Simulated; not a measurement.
A first try at a comparison of functionals at one structure of LiNO3, space group R-3m, using the program, Python API.

The script reads `lino3.xyz`:
```text
5
Lattice="2.06132186 1.19010473 3.35612709 -2.06132186 1.19010473 3.35612709 0.0 -2.38020947 3.35612709" Properties=species:S:1:pos:R:3 pbc="T T T"
Li    0.00000000    0.00000000    0.00000000
N     0.00000000    0.00000000    5.03419064
O     0.00000000   -1.19010473    1.67806355
O     1.03066093    0.59505237    1.67806355
O    -1.03066093    0.59505237    1.67806355
```

`lino3.py`
```python
"""One structure of LiNO3 under several functionals."""

import warnings

import dft as az
from tabulate import tabulate

warnings.simplefilter("ignore", az.DeckWarning)

structure = az.Crystal.from_extxyz("lino3.xyz")

model = structure.calculation().kpoints(6, 6, 6, center="gamma").occupations("Fixed").forces().stress()

rows = []
for value in ["lda", "pbesol", "blyp"]:
    report = model.functional(value).run(threads=1).report
    rows.append((value, report["free_energy_ev"] / len(report["lattice"]["sites"]), report["n_iterations"], sum(report["stress_gpa"][i][i] for i in range(3)) / 3, max(abs(f) for row in report["forces_ev_ang"] for f in row), report["n_kpoints"]))

print(tabulate(rows, headers=["functional", "F/atom (eV)", "iterations", "P (GPa)", "max component (eV/A)", "k-points"], floatfmt=".4f", tablefmt="grid"))
```

```console
$ python lino3.py
RunWarning: iter 1: σ=0 fill of 13 bands saw a band overlap (occupied 3.6637 eV > unoccupied 2.3318 eV) — on an unconverged iterate often a transient of an unconverged empty band; one that stands at the close is told there (band_overlap_at_count); if the run [...]
RunWarning: the bands overlap at the fill by count (13 filled at each k-point of a channel): the highest filled level, 3.617918 eV at k-index 31, stands 1.5819 eV over the lowest empty one, 2.036003 eV at k-index 3, so that a fill of the lowest levels lies [...]
+--------------+---------------+--------------+-----------+------------------------+------------+
| functional   |   F/atom (eV) |   iterations |   P (GPa) |   max component (eV/A) |   k-points |
+==============+===============+==============+===========+========================+============+
| lda          |     -445.3386 |           12 |   -9.5640 |                 0.0000 |         32 |
+--------------+---------------+--------------+-----------+------------------------+------------+
| pbesol       |     -449.9471 |           11 |   -5.2936 |                 0.0000 |         32 |
+--------------+---------------+--------------+-----------+------------------------+------------+
| blyp         |     -456.8597 |           13 |    3.8719 |                 0.0000 |         32 |
+--------------+---------------+--------------+-----------+------------------------+------------+
```
(Warnings from the package without file and line, shortened, repeats left out.)

No error stopped it. What is wrong with the input all the same?

The fault: fixed occupations, though the bands overlap at this level of theory. The correction:

```diff
--- before
+++ after
@@ -11,3 +11,9 @@
 
-model = structure.calculation().kpoints(6, 6, 6, center="gamma").occupations("Fixed").forces().stress()
+model = (
+    structure.calculation()
+    .kpoints(6, 6, 6, center="gamma")
+    .occupations("fermi_dirac", width=0.05)
+    .forces()
+    .stress()
+)
```

After the fix:

```console
$ python lino3.py
+--------------+---------------+--------------+-----------+------------------------+------------+
| functional   |   F/atom (eV) |   iterations |   P (GPa) |   max component (eV/A) |   k-points |
+==============+===============+==============+===========+========================+============+
| lda          |     -445.4334 |            9 |  -11.0264 |                 0.0000 |         32 |
+--------------+---------------+--------------+-----------+------------------------+------------+
| pbesol       |     -450.0432 |            8 |   -6.6971 |                 0.0000 |         32 |
+--------------+---------------+--------------+-----------+------------------------+------------+
| blyp         |     -456.9516 |            8 |    2.7904 |                 0.0000 |         32 |
+--------------+---------------+--------------+-----------+------------------------+------------+
```

Reading the output:
- BLYP can be off by several per cent in the lattices of metals, and by several GPa in the pressure at a fixed cell.
- For a metal this k-point mesh is coarse: on a finer one energies can move by several to tens of meV an atom and pressures by half a GPa or more, differences at one mesh by less.
- Forces vanish by symmetry here and test nothing.
- Pressure is positive in compression.
- The structure comes from a database of computed cells and needn't be a stable or known phase.
- Total energies of different functionals can't be compared; pressures, moments and gaps at this one structure can.
- Timing: 4.8 s on 1 thread of Arm Neoverse V2 (shared host), peak memory 0.38 GiB.
